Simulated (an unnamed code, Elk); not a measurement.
**Volume dependence in CsI by APW+lo**

```
CELL_PARAMETERS angstrom
0.00000 3.90508 3.90508
3.90508 0.00000 3.90508
3.90508 3.90508 0.00000
ATOMIC_POSITIONS crystal
Cs 0.00000 0.00000 0.00000
I 0.50000 0.50000 0.50000
```

Atoms are numbered in the order listed.

Structure from Materials Project entry mp-614603 (possibly hypothetical), not relaxed further.

No spin–orbit coupling, which matters for the heavy atoms here.

Method: DFT, PBE, all-electron APW+lo, Dirac cores, scalar-relativistic bands in Elk 11.2.3 with local patches.

Numerical set-up: a Γ-centred 6×6×6 k mesh, Fermi–Dirac smearing of 0.0136 eV, R·Kmax = 8 on the mean sphere radius, lmax = 10, no spin polarisation; Elk's stock basis has no local orbital for empty d or f shells, so empty levels can lie too high; the unnamed code's LAPW agrees with Elk's plain run of this crystal within 0.15 eV in the gap (where the two part, Elk's levels and gaps are left out).

Sphere radii are held at Cs 2.80, I 2.60 bohr in all runs.

```
             run  gap on the k mesh (eV)  sphere charge Cs1 (e)  sphere charge I2 (e)
V/V(cell) = 0.96                       ?                 53.021                50.980
   V/V(cell) = 1                    3.92                 53.015                50.973
V/V(cell) = 1.02                    3.88                 53.012                50.970
```

**Question.** What belongs in the row "V/V(cell) = 0.96", column "gap on the k mesh (eV)"?

**Answer.** 4.00.

Wall time of the runs with 2 atoms in the input: unnamed code, 11 s. They ran on one thread of Arm Neoverse N1 (where recorded). Some hosts were shared, and the unnamed code was a development build.
